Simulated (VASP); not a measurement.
The system is Ti2Sn.

```
Sn Ti
1.0
     4.65300    0.00000    0.00000
    -2.32650    4.02962    0.00000
     0.00000    0.00000    5.70000
Sn Ti
2 4
Cartesian
  2.3265 1.3432 4.2750
  0.0000 2.6864 1.4250
  0.0000 0.0000 2.8500
  0.0000 0.0000 0.0000
  2.3265 1.3432 1.4250
  0.0000 2.6864 4.2750
```

| Item | Value |
| --- | --- |
| Program | VASP 6.6.1 |
| Task | single point |
| Functional | PBE |
| Potentials or basis | VASP PAW PBE potentials, release 64 (Sn_d, Ti_sv) |
| Cutoff | 520 eV |
| k mesh | 7 × 7 × 5 |
| Occupations | fermi-dirac, width 0.05 eV |
| Spin | no spin polarisation |

On this cell: pressure 4.3 GPa; largest force under 0.003 eV/Å; band gap on the k mesh 0.12 eV, indirect (least direct gap 0.13 eV).

The same run follows on a disturbed copy (atoms moved at random, drawn with an rms of 0.05 Å):

```
CELL_PARAMETERS angstrom
4.65300 0.00000 0.00000
-2.32650 4.02962 0.00000
0.00000 0.00000 5.70000
ATOMIC_POSITIONS crystal
Sn 0.68036 0.34151 0.74617
Sn 0.32458 0.65453 0.24852
Ti 0.99853 0.99350 0.50057
Ti 0.99851 0.98936 0.00024
Ti 0.66683 0.32870 0.25423
Ti 0.33838 0.67078 0.75160
```

Q: What does the disturbed cell give?

A: The energy moves by +6.0 meV/atom; pressure 4.4 GPa; largest force 0.674 eV/Å; band gap on the k mesh 0.10 eV, direct.

Forces in eV/Å, atoms in the order of the input:
```
Sn  -0.389 -0.435  0.337
Sn   0.331  0.334  0.091
Ti   0.040  0.067  0.004
Ti  -0.031  0.176  0.042
Ti  -0.215 -0.225 -0.315
Ti   0.264  0.084 -0.159
```

Stress tensor (GPa, compression positive):
```
 7.29  0.71  0.01
 0.71  6.42  0.00
 0.01  0.00 -0.39
```

Caveats: spin-orbit coupling is left out, which moves the levels of the heavy elements; an odd mesh through Γ misses points on the zone boundary, where band edges often lie.

Timing: of two timed runs behind this (PBE single point; inputs of 6 atoms), the shorter took 2.5 min of wall time and the longer 14 min, on one MPI rank of AMD EPYC 7R13 (Zen 3). Launch command: `mpirun -np 1 vasp_std > vasp.out`. The hosts were shared with other jobs.
